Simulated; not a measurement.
## LiPt: levels along high-symmetry lines

```
Li Pt
1.0
     2.72800    0.00000    0.00000
    -1.36400    2.36252    0.00000
     0.00000    0.00000    4.22600
Li Pt
1 1
Direct
  0.00000 0.00000 0.50000
  0.66667 0.33333 0.00000
```

Atom numbers follow the list: Li1, Pt2.

The cell is COD entry 1523302, as deposited and not checked against the literature; nothing was relaxed.

Spin polarisation is left out, and whether a magnetic state lies lower isn't shown here.

No spin–orbit coupling, which matters for the heavy atoms here.

Method: DFT, r2SCAN, all-electron LAPW, scalar-relativistic.

Settings: a Γ-centred 17×17×10 k mesh, Fermi–Dirac smearing of 0.03 eV, basis error target 0.5 meV/atom, no spin polarisation.

Points in fractions of the reciprocal vectors of this cell: Γ (0, 0, 0), M (0.5, 0, 0), K (0.333, 0.333, 0), A (0, 0, 0.5), L (0.5, 0, 0.5), H (0.333, 0.333, 0.5). The path joins them by straight lines in the order Γ–M–K–Γ–A–L–H–A–L; legs that retrace an earlier one aren't tabulated. Energies are in eV from the Fermi level.

List the levels at L between -20 and 6.5 eV.

-6.65, -5.34, -2.39, -2.07, 0.41, 0.85, 1.15, 5.88.

List the levels at Γ between -20 and 6.5 eV.

-8.82, -5.13, -3.59 (×2), -1.19 (×2), 0.11.

List the levels at M between -20 and 6.5 eV.

-6.70, -5.14, -3.77, -1.95, 0.13, 0.41, 3.95.

What is the band gap?

none: with an odd electron count and no spin polarisation the bands can't all be full, a metal in this set-up (spin order or a larger cell could open a gap).

Cost: the run behind this (2 atoms in its input) took 97 s of wall time on one thread of Arm Neoverse V2, with a peak memory of 0.7 GiB. The command was `dft run input.yaml --threads 1 --pin off --max-ram 2048MiB --backend cpu --events-out ev --progress --plain --runs-dir out`. The host was shared, and the program was a development build.
